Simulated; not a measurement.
**Two states of Fe3Si**

```yaml
crystal:
  lattice:
    - [0.00000, 5.67025, 5.67025]
    - [2.83512, 0.00000, 2.83512]
    - [2.83512, 2.83512, 0.00000]
  atoms:
    - { symbol: Fe, position: [0.25000, 0.50000, 0.50000] }
    - { symbol: Fe, position: [0.75000, 0.50000, 0.50000] }
    - { symbol: Fe, position: [0.12500, 0.25000, 0.25000] }
    - { symbol: Fe, position: [0.62500, 0.25000, 0.25000] }
    - { symbol: Fe, position: [0.37500, 0.75000, 0.75000] }
    - { symbol: Fe, position: [0.87500, 0.75000, 0.75000] }
    - { symbol: Si, position: [0.00000, 0.00000, 0.00000] }
    - { symbol: Si, position: [0.50000, 0.00000, 0.00000] }
```

Level: r2SCAN; 500 eV; 3×6×6 Γ-centred mesh; fermi-dirac occupations (width 0.1 eV); the program, fixed geometry.

State A: Fe1 up, Fe2 up, Fe3 up, Fe4 up, Fe5 up, Fe6 up (collinear spin). State B: Fe1 up, Fe2 down, Fe3 up, Fe4 down, Fe5 up, Fe6 down (collinear spin).

Task: Which state is lower, and how do they differ?

Result: State A is lower by 63.7 meV an atom at zero smearing; in free energy at this smearing B lies +64.6 meV an atom from A.

```csv
state,free energy (meV/atom),largest moment in a small sphere (μB),net moment (μB/cell),gap on mesh (eV),pressure (GPa),largest force (eV/Å)
A,0.0,2.69,13.87,metal,-2.9,0.00
B,64.6,2.72,0.00,metal,-5.9,0.08
```

Origin: a database entry at a rescaled volume. Caveats: the k mesh is coarse if the cell is a metal.

Cost: of two timed runs behind this (inputs of 8 atoms), the shorter took 7.8 min of wall time and the longer 8.3 min, on one thread (processor not recorded). The program was a development build.
